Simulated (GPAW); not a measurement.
Runs of GPAW 26.7.0 on SnS2 (Berndtite-2T). The structure is trigonal, space group P-3m1 (No. 164). Conventional cell: a = 3.639 Å, b = 3.639 Å, c = 5.868 Å, α = 90.00°, β = 90.00°, γ = 120.00°. Sn (site symmetry -3m) is surrounded by 6 S at 2.56 Å. Around S (site symmetry 3m) lie 3 Sn at 2.56 Å. 

| task | level | potentials or basis | spin | cell | optimizer | fmax | max steps | data set | band path | gap on the mesh (eV) | pressure (GPa) | V0 of scaled cells (Å³/atom) | B0 (GPa) | largest force (eV/Å) |
| --- | --- | --- | --- | --- | --- | --- | --- | --- | --- | --- | --- | --- | --- | --- |
| relaxation of cell and atoms | PBEsol+D3(BJ) | PAW data sets generated in the run's folder for this functional, pw | off | relaxed | BFGS | 0.05 eV/Å | 100 | - | - | 1.11 | -0.1 | - | - | 0.03 |
| equation of state | vdW-DF-cx | GPAW PAW data sets (gpaw-data 1.2.1), pw | off | as given | - | - | - | - | - | - | - | (a) | 77 | - |
| equation of state | PBE | GPAW PAW data sets (gpaw-data 1.2.1), newer versions, pw | off | as given | - | - | - | S v3 | - | - | - | 23.58 | (b) | - |
| band structure | SCAN | GPAW PAW data sets (gpaw-data 1.2.1), pw | SOC, no magnetisation | as given | - | - | - | - | GMKGALHA,LM,KH | 1.71 | (c) | - | - | 0.06 |

Alike in all rows: k mesh 6 × 6 × 3; cutoff (eV) 600; smearing fermi-dirac 0.05 eV.

**Question.** Estimate the missing entries.

**Answer.** (a) 23.09; (b) 72; (c) 1.6.

Caveats: the cell was scaled at fixed shape and fractional positions, which overstates the stiffness of a crystal with free parameters, most of all of layers and chains (some runs); the PAW data sets were made with another functional, which shifts forces and pressure a little (some runs); the real-space grid changes only in steps as the cell moves (some runs); spin-orbit coupling is left out, which moves the levels of the heavy elements (some runs); an odd mesh through Γ misses points on the zone boundary, where band edges often lie (some runs); this functional lacks dispersion, which binds the layers, so the pressure and a relaxed spacing across them are unreliable (some runs); spin-orbit coupling was added after a scalar SCF, so levels and gaps hold it while energy, forces, pressure and moments don't (some runs).

A k mesh can miss the band edges, and rows without SOC leave out spin-orbit coupling on Sn.

Wall-clock times with 3 atoms in the input: PBEsol+D3(BJ) cell relaxation, 2.2 min; vdW-DF-cx equation of state, 2.3 min; PBE equation of state, 2.4 min; SCAN band structure, 5.4 min. They ran on one thread of Arm Neoverse V1 or Arm Neoverse V2. This isn't a like-for-like benchmark. The hosts were shared with other jobs.
